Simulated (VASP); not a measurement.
# Zn: X-ray absorption at a core edge

Zn, P6_3/mmc (no. 194), 18 atoms in the cell. LDA, X-ray absorption, initial state without a core hole; PAW potentials Zn_GW (LDA set).

Element with the hole: Zn; Shell: 1s; Excited electron: none; Cell repeated: 3 × 3 × 1.

## Input

INCAR:
```
GGA      = CA             # functional
PREC     = Normal         # precision mode
ENCUT    = 250            # plane-wave cutoff, eV
EDIFF    = 1E-5           # SCF threshold, eV
LREAL    = Auto         
LASPH    = T              # aspherical terms in the spheres
ALGO     = Normal         # electronic algorithm
NELM     = 120            # most SCF steps
LWAVE    = F              # write WAVECAR
LCHARG   = F              # write CHGCAR
ISMEAR   = 0              # smearing method
SIGMA    = 0.1            # smearing width, eV
ICORELEVEL= 1            
CLNT     = 1            
CLN      = 1            
CLL      = 0            
CLZ      = 1            
CH_LSPEC = T            
CH_SIGMA = 0.3          
CH_NEDOS = 2000         
CH_AMPLIFICATION= 180.0        
NBANDS   = 289            # bands
```

KPOINTS:
```
k-points
0
Gamma
  3 3 3
```

POSCAR:
```
Zn
1.0
    8.0100000000      0.0000000000      0.0000000000
   -4.0050000000      6.9368634843      0.0000000000
    0.0000000000      0.0000000000      4.9660000000
Zn Zn
1 17
Direct
    0.2222222222      0.1111111111      0.7500000000
    0.2222222222      0.4444444444      0.7500000000
    0.2222222222      0.7777777778      0.7500000000
    0.5555555556      0.1111111111      0.7500000000
    0.5555555556      0.4444444444      0.7500000000
    0.5555555556      0.7777777778      0.7500000000
    0.8888888889      0.1111111111      0.7500000000
    0.8888888889      0.4444444444      0.7500000000
    0.8888888889      0.7777777778      0.7500000000
    0.1111111111      0.2222222222      0.2500000000
    0.1111111111      0.5555555556      0.2500000000
    0.1111111111      0.8888888889      0.2500000000
    0.4444444444      0.2222222222      0.2500000000
    0.4444444444      0.5555555556      0.2500000000
    0.4444444444      0.8888888889      0.2500000000
    0.7777777778      0.2222222222      0.2500000000
    0.7777777778      0.5555555556      0.2500000000
    0.7777777778      0.8888888889      0.2500000000
```

Commands:
```
cat potpaw_LDA.64/Zn_GW/POTCAR potpaw_LDA.64/Zn_GW/POTCAR > POTCAR
mpirun -np 4 vasp_std > vasp.out
```

## Result

- Onset on the program's own scale (eV): 9485.0
- Main peak above the onset (eV): 9.3

Peaks of the broadened spectrum:

| Above the onset (eV) | Height relative to the largest peak |
|---|---|
| 2.5 | 0.49 |
| 7.1 | 0.76 |
| 9.3 | 1.00 |
| 12.2 | 0.73 |
| 14.1 | 0.62 |
| 16.6 | 0.74 |
| 19.2 | 0.49 |

Spectrum, largest value 1:

| Energy from the onset (eV) | Intensity |
|---|---|
| -3 | 0.00 |
| -2 | 0.06 |
| -1 | 0.20 |
| 0 | 0.24 |
| 1 | 0.34 |
| 2 | 0.44 |
| 3 | 0.45 |
| 4 | 0.36 |
| 5 | 0.47 |
| 6 | 0.53 |
| 7 | 0.76 |
| 8 | 0.69 |
| 9 | 0.96 |
| 10 | 0.80 |
| 11 | 0.48 |
| 12 | 0.72 |
| 13 | 0.58 |
| 14 | 0.62 |
| 15 | 0.48 |
| 16 | 0.67 |
| 17 | 0.72 |
| 18 | 0.61 |
| 19 | 0.49 |
| 20 | 0.40 |

The onset is where the spectrum, broadened by 0.6 eV, first reaches half the height of its first peak; its absolute energy rests on the level of a frozen core, so only differences between like runs count.

VASP 6.6.1 took 68 s on 4 cores (Intel Xeon 6975P-C (Granite Rapids)), a shared host.
